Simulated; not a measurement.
## NbRu: levels along high-symmetry lines

```
CELL_PARAMETERS angstrom
3.00000 0.00000 0.00000
0.00000 3.00000 0.00000
0.00000 0.00000 3.38000
ATOMIC_POSITIONS crystal
Nb 0.00000 0.00000 0.00000
Ru 0.50000 0.50000 0.50000
```

Atoms are numbered in the order listed.

The cell is COD entry 1538200, as deposited and not checked against the literature; nothing was relaxed.

Spin polarisation is left out, and whether a magnetic state lies lower isn't shown here.

The calculation used DFT, PBEsol, all-electron LAPW, scalar-relativistic.

The runs use a Γ-centred 11×11×10 k mesh, Fermi–Dirac smearing of 0.05 eV, basis error target 0.5 meV/atom, no spin polarisation.

Points in fractions of the reciprocal vectors of this cell: Γ (0, 0, 0), X (0, 0.5, 0), M (0.5, 0.5, 0), Z (0, 0, 0.5), R (0, 0.5, 0.5), A (0.5, 0.5, 0.5). The path joins them by straight lines in the order Γ–X–M–Γ–Z–R–A–Z–X; legs that retrace an earlier one aren't tabulated. Energies are in eV from the Fermi level.

Question: Metal or insulator at this level of theory?

Answer: No gap opens: metallic or semimetallic.

Question: Tabulate bands 25 to 32, counted from the lowest band of the run, along the path.

Answer: 
```
k (1/Å)  point  band 25  band 26  band 27  band 28  band 29  band 30  band 31  band 32
   0.00      Γ    -5.70    -2.37    -2.37    -1.36     0.23     1.72     3.84     4.05
   0.15           -5.60    -2.40    -2.33    -1.39     0.26     1.65     3.47     3.56
   0.30           -5.31    -2.47    -2.20    -1.49     0.27     1.51     2.43     2.88
   0.45           -4.86    -2.55    -1.99    -1.61     0.02     1.39     1.58     2.09
   0.60           -4.34    -2.60    -1.73    -1.73    -0.52     0.47     1.35     1.87
   0.75           -3.89    -2.60    -1.81    -1.45    -1.20    -0.26     0.76     2.14
   0.90           -3.63    -2.55    -1.85    -1.84    -1.22    -0.76     0.38     2.09
   1.05      X    -3.56    -2.52    -2.17    -1.86    -1.12    -0.95     0.24     1.96
   1.20           -3.66    -2.68    -2.46    -1.93    -1.27    -0.07     0.34     2.13
   1.35           -3.40    -3.08    -2.73    -2.25    -0.44     0.55     0.92     2.47
   1.50           -3.56    -3.41    -2.76    -1.53     0.42     0.76     1.92     2.75
   1.65           -4.01    -3.96    -1.90    -0.53     0.93     1.28     2.85     2.94
   1.80           -4.38    -4.36    -0.92     0.59     1.06     2.08     2.87     3.65
   1.94           -4.61    -4.61     0.04     1.18     1.61     2.48     2.67     4.20
   2.09      M    -4.69    -4.69     0.52     1.31     2.11     2.11     2.87     4.41
   2.31           -4.59    -4.46    -0.28     0.74     1.83     2.21     2.55     3.87
   2.52           -4.32    -3.80    -1.64    -0.57     1.12     1.89     2.00     2.66
   2.73           -3.90    -2.96    -2.79    -1.71     0.49     1.35     1.36     1.63
   2.94           -4.10    -3.40    -1.99    -1.79     0.55     0.75     0.88     1.46
   3.15           -4.97    -2.90    -1.78    -1.70     0.52     1.29     1.31     2.06
   3.36           -5.51    -2.52    -2.20    -1.44     0.30     1.58     2.93     3.28
   3.58      Γ    -5.70    -2.37    -2.37    -1.36     0.23     1.72     3.84     4.05
   3.71           -5.65    -2.35    -2.35    -1.33     0.12     1.71     3.79     3.81
   3.84           -5.51    -2.29    -2.29    -1.25    -0.21     1.65     3.23     3.23
   3.97           -5.28    -2.19    -2.19    -1.13    -0.70     1.52     2.51     2.51
   4.11           -4.96    -2.04    -2.04    -1.28    -0.97     1.26     1.81     1.81
   4.24           -4.58    -1.88    -1.87    -1.87    -0.82     0.84     1.20     1.20
   4.37           -4.20    -2.42    -1.72    -1.72    -0.70     0.39     0.77     0.77
   4.50      Z    -3.99    -2.68    -1.65    -1.65    -0.66     0.19     0.60     0.60
   4.65           -3.95    -2.75    -1.76    -1.41    -1.04    -0.16     1.03     1.03
   4.80           -3.68    -2.61    -2.07    -1.67    -0.94    -0.51     1.61     1.78
   4.95           -3.09    -2.45    -2.27    -2.02    -0.71    -0.42     2.08     2.55
   5.10           -2.83    -2.76    -2.27    -1.13    -0.78     0.09     2.32     3.27
   5.25           -3.14    -3.13    -1.36    -0.71    -0.15     0.57     2.23     3.75
   5.40           -3.35    -3.34    -0.93    -0.06     0.56     1.04     1.76     3.74
   5.55      R    -3.43    -3.41    -0.89     0.75     0.77     1.11     1.31     3.69
   5.70           -3.46    -3.44    -0.86     0.75     0.79     0.86     0.88     3.70
   5.85           -3.54    -3.51    -0.78     0.03     0.09     0.76     1.12     3.70
   6.00           -3.64    -3.60    -0.84    -0.69    -0.66     0.75     1.56     3.72
   6.15           -3.72    -3.65    -1.63    -1.41    -0.51     0.73     2.16     3.76
   6.30           -3.59    -3.38    -2.30    -2.00    -0.39     0.68     2.77     3.90
   6.45           -3.28    -2.84    -2.81    -2.42    -0.30     0.60     3.12     4.25
   6.60      A    -3.16    -3.16    -2.58    -2.58    -0.27     0.56     3.20     4.47
   6.81           -3.18    -2.77    -2.71    -2.59    -0.32     0.64     3.07     4.01
   7.02           -3.21    -3.02    -2.65    -2.32    -0.44     0.82     2.68     2.96
   7.23           -3.36    -3.24    -2.73    -2.03    -0.48     0.93     1.76     2.29
   7.45           -3.65    -3.21    -2.67    -1.98    -0.39     0.60     0.92     2.22
   7.66           -3.85    -3.09    -2.20    -1.96    -0.44    -0.22     0.80     2.44
   7.87           -3.96    -2.86    -1.78    -1.35    -1.26    -0.06     0.66     1.74
   8.08      Z    -3.99    -2.68    -1.65    -1.65    -0.66     0.19     0.60     0.60
   8.28           -4.13    -2.56    -1.85    -1.43    -0.98     0.02     1.07     1.14
   8.48           -4.10    -2.43    -2.31    -1.27    -0.83     0.01     1.49     1.50
   8.68           -3.95    -2.66    -2.37    -1.43    -0.21     0.07     1.41     1.56
   8.88           -3.79    -2.69    -2.37    -1.53    -0.11    -0.02     1.40     1.60
   9.08           -3.67    -2.42    -2.41    -1.55    -0.75    -0.28     1.10     2.07
   9.28           -3.59    -2.51    -2.00    -1.62    -1.40    -0.68     0.64     2.20
   9.48      X    -3.56    -2.52    -2.17    -1.86    -1.12    -0.95     0.24     1.96
```

Run time: the run behind this (2 atoms in its input) needed 34 s of wall time on one thread of Intel Xeon 6975P-C (Granite Rapids), with a peak memory of 0.63 GiB. Command: `dft run input.yaml --threads 1 --pin off --max-ram 3072MiB --backend cpu --events-out ev --progress --plain --runs-dir out`. The host was shared, and the program was a development build.
